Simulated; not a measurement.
# Where the states of Ba3PbO lie

```cif
data_structure
_symmetry_space_group_name_H-M 'Pm-3m'
_symmetry_Int_Tables_number 221
_cell_length_a 5.4590
_cell_length_b 5.4590
_cell_length_c 5.4590
_cell_angle_alpha 90.000
_cell_angle_beta 90.000
_cell_angle_gamma 90.000
_cell_volume 162.68
loop_
_atom_site_label
_atom_site_type_symbol
_atom_site_symmetry_multiplicity
_atom_site_Wyckoff_symbol
_atom_site_fract_x
_atom_site_fract_y
_atom_site_fract_z
_atom_site_occupancy
Ba1 Ba 3 c 0.00000 0.50000 0.50000 1
Pb1 Pb 1 a 0.00000 0.00000 0.00000 1
O1 O 1 b 0.50000 0.50000 0.50000 1
```

The runs use the primitive cell with vectors (5.459, 0.000, 0.000), (0.000, 5.459, 0.000), (0.000, 0.000, 5.459) Å, to which the k mesh refers.

Symmetry: Pm-3m, No. 221, cubic system. The conventional cell has a = 5.459 Å, b = 5.459 Å, c = 5.459 Å, α = 90.00°, β = 90.00°, γ = 90.00°. Around Ba (site symmetry 4/mmm) lie 2 O at 2.73 Å. Around Pb (site symmetry m-3m) lie 12 Ba at 3.86 Å. O (site symmetry m-3m) is surrounded by 6 Ba at 2.73 Å.

The cell is COD entry 1525464, as deposited and not checked against the literature; nothing was relaxed.

Spin–orbit coupling is left out, though it moves levels of the heavy atoms by tenths of an eV or more.

Computed with DFT, PBE, all-electron LAPW, scalar-relativistic.

Sampling and basis: a Γ-centred 5×5×5 k mesh, Fermi–Dirac smearing of 0.01 eV, basis error target 0.5 meV/atom, no spin polarisation.

States per eV and cell, averaged over 0.6 eV, from -8.2 to 3.6 eV, with energies (bin centres) from the Fermi level; empty bins are left out. 

```
E (eV)  total
  -8.0   0.39
  -7.4   2.95
  -4.4   2.19
  -3.8   3.49
  -3.2   4.31
  -2.6   0.00
  -2.0   1.27
  -1.4   3.29
  -0.8   5.20
  -0.2   0.32
   0.4   1.81
   1.0   5.29
   1.6   6.56
   2.2   4.29
   2.8   4.11
   3.4   5.11
```

Cost: the run behind this (5 atoms in its input) needed 48 s of wall time on 2 threads (processor not recorded). The program was a development build.
